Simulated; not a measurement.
## Perturbing ZrO2

Base: a structure deposited in the COD, its atoms then relaxed with PBE in this cell.

```
CELL_PARAMETERS angstrom
5.26000 0.00000 0.00000
0.00000 5.06800 0.00000
0.00000 0.00000 5.07700
ATOMIC_POSITIONS crystal
Zr 0.96898 0.73294 0.75353
Zr 0.03102 0.26706 0.25353
Zr 0.46898 0.26706 0.75353
Zr 0.53102 0.73294 0.25353
O 0.63149 0.92871 0.88941
O 0.36851 0.07129 0.38941
O 0.13149 0.07129 0.88941
O 0.86851 0.92871 0.38941
O 0.76717 0.46096 0.00106
O 0.23283 0.53904 0.50106
O 0.26717 0.53904 0.00106
O 0.73283 0.46096 0.50106
```

Atom numbers follow the list; atoms alike are taken as one site, whose name carries the number of the first.

Level of theory: DFT, PBE, plane waves and PAW, scalar-relativistic, 420 eV cutoff, Γ-centred 6×6×6 k-points, Fermi–Dirac smearing 0.02 eV.

(1) Variant: z stretched by 3 %, ions relaxed. What happens to the gradients (10²¹ V/m²)?

Results:

(1) 

```tsv
site	atoms	V_zz base	η base	V_zz variant	η variant
Zr	1, 2, 3, 4	4.42	0.82	-4.57	0.78
O5	5, 6, 7, 8	-2.53	0.65	-2.79	0.70
O9	9, 10, 11, 12	2.09	0.23	1.77	0.56
```

The largest change of V_zz along a kept axis is on O9, from 2.09 to 1.77. The whole tensor moves most on Zr, by 2.28 along its most changed direction. In per cent, |V_zz| changes by -15 to +10 on O (all sites that start above 0.5, bar those whose gradient vanishes or changes sign or whose main axis turns by over 40°). On O9 V_xx and V_yy change places (or their axes turn by over 50°), so the two values of η hide a larger change. On Zr the largest principal value lies along another axis in the second run, so the two V_zz can't be compared directly.

Without spin–orbit coupling (the program notes it for Zr) the gradients can shift by some per cent, and by up to a factor of two, as the program warns.
For the base: At this cell the PBE pressure is 6 GPa, so with PBE the cell would grow if it were relaxed.

Cost: of two timed runs behind this (inputs of 12 atoms), the shorter needed 15 s of wall time and the longer 18 s, on 4 threads of AMD EPYC 9R45 (Zen 5). Launch command: `dft run input.yaml --threads 4 --pin off --max-ram 8192MiB --backend cpu --events-out ev --progress --plain --runs-dir out`. The hosts were shared with other jobs. The program was a development build.
